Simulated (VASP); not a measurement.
Wanted: the native input for a VASP 6.6.1 run.

* Task: single point
* Functional: PBE
* Potentials or basis: VASP PAW PBE potentials, release 64 (Ti_sv_GW, Si_GW)
* Cutoff: 450 eV
* k mesh: 4 × 5 × 5
* Occupations: gaussian, width 0.02 eV
* Spin: no spin polarisation
* Further INCAR settings: ALGO = Fast; EDIFF = 1e-07; NBANDS = 15

The structure of TiSi lies in POSCAR:

```
TiSi
1.0
    3.7989490000      0.0000000000      0.0000000000
    0.0000000000      1.8066970000      2.1394810000
    0.0000000000     -1.8066970000      2.1394810000
Ti Si
1 1
Direct
    0.0000000000      0.0448360000      0.0448360000
    0.5000000000      0.5566640000      0.5566640000
```

The cell comes from a database or a generator and needn't be the stable form of this composition.

One way to write it, as run:

INCAR

```
SYSTEM = TiSi
PREC = Accurate ; ENCUT = 450
EDIFF = 1E-7 ; ISMEAR = 0
SIGMA = 0.02 ; LREAL = .FALSE.
LASPH = .TRUE. ; NELM = 100
ALGO = Fast ; ISIF = 2
LWAVE = .FALSE. ; LCHARG = .FALSE.
GGA = PE ; NBANDS = 15
```

KPOINTS

```
Automatic mesh
0
G
  4 5 5
  0 0 0
```

Potentials or basis: VASP PAW PBE potentials, release 64 (Ti_sv_GW, Si_GW).

Run with:

```sh
$ cat potpaw_PBE.64/Ti_sv_GW/POTCAR potpaw_PBE.64/Si_GW/POTCAR > POTCAR
$ mpirun -np 1 vasp_std > vasp.out
```

Results of the run:

```yaml
Pressure: 0.4 GPa
Largest_force: 0.043 eV/Å
Band_gap_on_the_k_mesh: none (metal or under the smearing width)
```

Caveat: the k mesh is coarse (spacing up to 0.46 Å⁻¹), so the values aren't converged; the cutoff is under 1.25 times the usual one of these potentials, so pressure, stress and relaxed cells hold a basis-set (Pulay) error.

Run time: 37 s on 1 thread of Intel(R) Xeon(R) Platinum 8488C (Sapphire Rapids) (shared host), peak memory 0.14 GiB.
